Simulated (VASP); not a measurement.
Here is a VASP 6.6.1 calculation.

File run.py:

```python
from ase.calculators.vasp import Vasp
from ase.dft.bandgap import bandgap
from ase.io import read

atoms = read('POSCAR')
calc = Vasp(
    directory='calc',
    xc='lda',
    pp='LDA',
    setups='recommended',
    prec='Accurate',
    encut=520,
    ediff=1e-06,
    ismear=0,
    sigma=0.02,
    lreal=False,
    lasph=True,
    nelm=60,
    algo='Normal',
    isif=2,
    lwave=False,
    lcharg=True,
    lelf=True,
    lvhar=True,
    kpts=[9, 9, 2],
    gamma=True,
)
atoms.calc = calc

print('energy (eV):', atoms.get_potential_energy())
print('free energy (eV):', atoms.get_potential_energy(force_consistent=True))
print('forces (eV/A):')
print(atoms.get_forces())
print('stress (eV/A^3, Voigt):', atoms.get_stress())
print('Fermi level (eV):', calc.get_fermi_level())
gap, top, bottom = bandgap(calc)
print('band gap (eV):', gap, 'from (spin, k, band)', top, 'to', bottom)
```

Contents of POSCAR:

```
TaSe2
1.0
    3.4300000000      0.0000000000      0.0000000000
   -1.7150000000      2.9704671350      0.0000000000
    0.0000000000      0.0000000000     12.7100000000
Ta Se
2 4
Direct
    0.0000000000      0.0000000000      0.7500000000
    0.0000000000      0.0000000000      0.2500000000
    0.6666666667      0.3333333333      0.8820000000
    0.3333333333      0.6666666667      0.3820000000
    0.6666666667      0.3333333333      0.6180000000
    0.3333333333      0.6666666667      0.1180000000
```

Potentials or basis: VASP PAW LDA potentials, release 64 (Ta_pv, Se).

Command:

```bash
$ python run.py
```

(1) Estimate the largest force.

(2) What does it give for the band gap on the k mesh?

(3) Predict the pressure.

## Answers

(1) 0.340 eV/Å.

(2) none (metal or under the smearing width).

(3) -3.5 GPa.

The LDA single point behind this (6 atoms in its input) took 75 s of wall time on one MPI rank of Intel Xeon Platinum 8488C (Sapphire Rapids). The host was shared with other jobs, which can slow a run.
